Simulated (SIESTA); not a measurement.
BiBrO under changes of volume

One of the cells (20.644 Å³/atom); the others are scaled copies at fixed shape and fractional positions:

```
Bi Br O
1.0
     3.91600    0.00000    0.00000
     0.00000    3.91600    0.00000
     0.00000    0.00000    8.07700
Bi Br O
2 2 2
Direct
  0.50000 0.00000 0.84600
  0.00000 0.50000 0.15400
  0.50000 0.00000 0.34700
  0.00000 0.50000 0.65300
  0.50000 0.50000 0.00000
  0.00000 0.00000 0.00000
```

```yaml
Program: SIESTA 5.4.2
Functional: LDA
Potentials_or_basis: PseudoDojo 0.4 standard (LDA files)
Basis: DZP (energy shift 0.003 Ry; two zetas on semicore shells)
Grid_cutoff: 800 Ry
Energy_shift: 0.003 Ry
k_mesh: 5 × 5 × 3
Occupations: fermi-dirac, width 0.05 eV
Spin: no spin polarisation
```

| volume (Å³/atom) | energy over the lowest point (meV/atom) | pressure (GPa) | gap on the mesh (eV) | largest force (eV/Å) |
| --- | --- | --- | --- | --- |
| 19.405 | 23.71 | 6.7 | 2.05 | 1.335 |
| 19.818 | 9.83 | 4.1 | 2.04 | 1.018 |
| 20.231 | 2.14 | 1.9 | 2.02 | 0.727 |
| 20.644 | 0.00 | -0.2 | 2.01 | 0.459 |
| 21.056 | ? | ? | ? | ? |
| 21.469 | 10.08 | -3.6 | 1.97 | 0.218 |
| 21.882 | 21.32 | -5.1 | 1.94 | 0.281 |

Q: What does the run at 21.056 Å³/atom give?

A: Energy over the lowest point 2.83 meV/atom; pressure -2.0 GPa; gap on the mesh 1.99 eV; largest force 0.214 eV/Å.

Worked out: A Birch-Murnaghan fit of order 3 (a polynomial in V^(-2/3)) to the other rows has its minimum at 20.61 Å³/atom with B0 = V·E''(V) = 97 GPa and B' = 4.5 at fixed shape and positions, which overstates the stiffness. It gives 2.82 meV/atom at 21.056 Å³/atom, against the run's 2.83, and -dE/dV = -2.0 GPa, against -2.0. A parabola through the other rows of the gap, of slope -1.06 eV per unit of ln V there, gives 1.99 eV, against the run's 1.99.

Energies are extrapolated to zero smearing.

Caveats: spin-orbit coupling is left out, which as a rule narrows the gap of such compounds by several tenths of an eV; an odd mesh through Γ misses points on the zone boundary, where band edges often lie; the basis of atomic orbitals isn't converged, which shifts pressures, moduli and gaps; forces of over 1 eV/Å show positions far from the minimum, so gaps and moduli don't describe the material at rest (some runs).

Cost: 7 timed runs behind this (LDA single point; inputs of 6 atoms) took 3.7 to 4.4 min of wall time each (median 4.2 min), on one thread of Intel Xeon at 2.5 GHz (Skylake/Cascade Lake). Launch command of the longest: `siesta < BiBrO.fdf > BiBrO.out 2>&1`. The hosts were shared with other jobs.
